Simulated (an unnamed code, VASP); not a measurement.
**Two plane-wave programs on CaF2**

```
Ca F
1.0
     5.92910    0.00000    0.00000
     0.00000    3.56362    0.00000
     0.00000    0.00000    6.99178
Ca F
4 8
Direct
  0.24907 0.25000 0.88814
  0.75093 0.75000 0.11186
  0.74907 0.25000 0.61186
  0.25093 0.75000 0.38814
  0.47858 0.25000 0.16574
  0.52142 0.75000 0.83426
  0.97858 0.25000 0.33426
  0.02142 0.75000 0.66574
  0.64349 0.75000 0.42648
  0.35651 0.25000 0.57352
  0.14349 0.75000 0.07352
  0.85651 0.25000 0.92648
```

Alike in both runs: task electric field gradients; functional r2SCAN; k mesh 4 × 6 × 3; occupations fermi-dirac, width 0.02 eV; no spin polarisation.

|  | VASP | unnamed code |
| --- | --- | --- |
| version | VASP 6.6.1 | unnamed code |
| potentials or method | VASP PAW PBE potentials, release 64 (Ca_sv, F) | plane-wave PAW, scalar-relativistic |
| plane-wave cutoff (eV) | 520 | 500 |
| valence electrons in the cell | 96 | 96 |

|  | VASP | unnamed code | unnamed code less VASP |
| --- | --- | --- | --- |
| gap on the k mesh at the Fermi level (eV) | 8.68 | 8.69 | +0.008 |
| pressure (GPa) | 0.2 | -0.5 | -0.66 |
| largest component of the traceless stress (GPa) | 0.00 | 0.14 | +0.137 |
| rms of the force components (eV/Å) | 0.008 | 0.016 | +0.0087 |
| Vzz of the field gradient on the site that differs most (V/Å²) | -19.0 | -18.4 | +0.62 |

Atom by atom the forces differ by 0.016 eV/Å (rms over components). With one functional, cell and mesh, what is left measures potentials, basis and numerics.

Caveats: the PAW data sets were made with another functional, which shifts forces and pressure a little (VASP); an odd mesh through Γ misses points on the zone boundary, where band edges often lie. r2SCAN opens gaps a little over a GGA but as a rule still falls short of measured ones.

Cost of the runs:

- unnamed code: 25 s of wall time on 1 thread of an Intel Xeon Platinum 8375C (Ice Lake), started by `dft run input.yaml --threads 1 --pin off --max-ram 2560MiB --backend cpu --events-out ev --progress --plain --runs-dir out`.

Each run was timed once on a shared host, so it is rough. A run may also have computed things that aren't shown. The unnamed code was a development build. These times show the scale of the cost.
